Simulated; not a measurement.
# Two states of GdMg3

```
CELL_PARAMETERS angstrom
0.00000 3.65691 3.65691
7.31381 0.00000 7.31381
3.65691 3.65691 0.00000
ATOMIC_POSITIONS crystal
Gd 0.00000 0.00000 0.00000
Gd 0.00000 0.50000 0.00000
Mg 0.50000 0.25000 0.50000
Mg 0.50000 0.75000 0.50000
Mg 0.25000 0.12500 0.25000
Mg 0.25000 0.62500 0.25000
Mg 0.75000 0.37500 0.75000
Mg 0.75000 0.87500 0.75000
```

Single point with PBE. Cutoff 420 eV, PAW datasets, 6×3×6 Γ-centred k mesh, fermi-dirac filling (width 0.1004 eV).

State A: Gd1 up, Gd2 up (collinear spin). State B: Gd1 down, Gd2 up (collinear spin).

Question: Which state is lower, and how do they differ?

Answer: State B is lower by 7.2 meV an atom at zero smearing.

```
state  free energy (meV/atom)  largest moment in a small sphere (μB)  net moment (μB/cell)  gap on mesh (eV)  pressure (GPa)  largest force (eV/Å)
    A                     6.8                                   7.00                 14.23             metal             0.8                  0.00
    B                     0.0                                   7.10                  0.00             metal             0.7                  0.01
```

Origin: a database entry at a rescaled volume. Caveats: f shells without a U or exact exchange are poorly placed.

Timing: of two timed runs behind this (inputs of 8 atoms), the shorter needed 3.7 min of wall time and the longer 3.8 min, on one thread (processor not recorded). The program was a development build.
